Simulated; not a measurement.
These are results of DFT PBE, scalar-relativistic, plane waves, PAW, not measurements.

Plane waves to 420 eV, a k mesh through Γ of 12×12×10 on the computed 3-atom cell and Gaussian smearing (0.10 eV); no spin polarisation.

Structure with the computed forces (eV/Å) in the last three columns:

```xyz
3
Lattice="4.3276 0.0000 0.0000 -2.1638 3.7478 0.0000 0.0000 0.0000 3.9425" Properties=species:S:1:pos:R:3:forces:R:3 pbc="T T T" pressure_GPa=1.46
Ca    0.0000    2.4985    0.0000   -0.1100    0.0290   -0.2480
Si   -0.0611    0.0191    1.8356    0.4700   -0.1650    0.4330
Au    2.1638    1.2493    1.9712   -0.3600    0.1360   -0.1850
```

Stress tensor (GPa, compression positive):

```
 2.03 -0.79  0.01
-0.79  1.42  0.01
 0.01  0.01  0.93
```

Spin–orbit coupling is left out, which can shift energies with elements as heavy as these.

The PBE single point behind this (3 atoms in its input) needed 59 s of wall time on one thread (processor not recorded). The program was a development build.
